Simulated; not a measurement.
## VN: strain and displacement

```
V N
1.0
     0.00000    2.06400    2.06400
     2.06400    0.00000    2.06400
     2.06400    2.06400    0.00000
V N
1 1
Cartesian
  0.0000 0.0000 0.0000
  2.0640 2.0640 2.0640
```

Atoms are numbered in the order listed.

The conventional cell has a = 4.128 Å, b = 4.128 Å, c = 4.128 Å, α = 90.00°, β = 90.00°, γ = 90.00°. V (atom 1) is surrounded by 6 N at 2.06 Å. N (atom 2) has 6 V at 2.06 Å as nearest neighbours.

The cell is COD entry 9008765, as deposited and not checked against the literature; nothing was relaxed.

Theory: DFT, PBE, all-electron PAW with datasets made for the crystal, scalar-relativistic.

Sampling and basis: a Γ-centred 14×14×14 k mesh, Fermi–Dirac smearing of 0.08 eV, cutoff 420 eV (chosen by the program for this cell), spin-polarised from start moments V1 1.5 μB (the moments died away, and the run ended non-magnetic).

The unchanged cell is at -2.42 GPa.

In a metal, stresses and small energies carry noise from the k mesh.

x, y and z are the Cartesian axes of the cell as listed; fractional coordinates follow a strain, and an engineering shear is twice the off-diagonal strain component.

One change gave: energy change under 1 meV/atom; stress change (xx, yy, zz, yz, xz, xy) 0.02, 0.02, 0.02, -1.14, -1.14, -1.14 GPa, compression positive. Which change was it?
A. atom 1 (V) moved by (0.0000, 0.0000, 0.0500) Å
B. equal xy, yz and zx engineering shear strains of +2 %
C. xy engineering shear strain of -1 %
D. equal xy, yz and zx engineering shear strains of -1 %
E. equal xy, yz and zx engineering shear strains of +3 %
F. equal xy, yz and zx engineering shear strains of -2 %
G. equal xy, yz and zx engineering shear strains of -3 %
H. equal xy, yz and zx engineering shear strains of +1 %

H. For xy engineering shear strain of -1 %: energy change under 1 meV/atom; stress change (xx, yy, zz, yz, xz, xy) 0.02, 0.02, -0.02, 0.00, 0.00, 1.15 GPa, compression positive. For atom 1 (V) moved by (0.0000, 0.0000, 0.0500) Å: energy change +3 meV/atom; stress change (xx, yy, zz, yz, xz, xy) 0.00, 0.00, 1.19, 0.00, 0.00, 0.00 GPa, compression positive; change of the force on V1 (0.000, 0.000, -0.243) eV/Å. For equal xy, yz and zx engineering shear strains of -3 %: energy change +9 meV/atom; stress change (xx, yy, zz, yz, xz, xy) 0.16, 0.16, 0.16, 3.70, 3.70, 3.70 GPa, compression positive. For equal xy, yz and zx engineering shear strains of -1 %: energy change under 1 meV/atom; stress change (xx, yy, zz, yz, xz, xy) 0.02, 0.02, 0.02, 1.16, 1.16, 1.16 GPa, compression positive. For equal xy, yz and zx engineering shear strains of +2 %: energy change +4 meV/atom; stress change (xx, yy, zz, yz, xz, xy) 0.06, 0.06, 0.06, -2.30, -2.30, -2.30 GPa, compression positive. For equal xy, yz and zx engineering shear strains of -2 %: energy change +4 meV/atom; stress change (xx, yy, zz, yz, xz, xy) 0.06, 0.06, 0.06, 2.39, 2.39, 2.39 GPa, compression positive. For equal xy, yz and zx engineering shear strains of +3 %: energy change +8 meV/atom; stress change (xx, yy, zz, yz, xz, xy) 0.15, 0.15, 0.15, -3.47, -3.47, -3.47 GPa, compression positive.

What force constant does this one finite step give for V1 along its displacement (all its periodic images move with it)?

k = −ΔF·u/|u|² = 4.86 eV/Å², so the force pulls the atom back.

Cost: 9 timed runs behind this (inputs of 2 atoms) needed 28 s to 1.7 min of wall time each (median 65 s), on one thread of Arm Neoverse V1 or Intel Xeon Platinum 8488C (Sapphire Rapids), where recorded. Some hosts were shared, and the program was a development build.
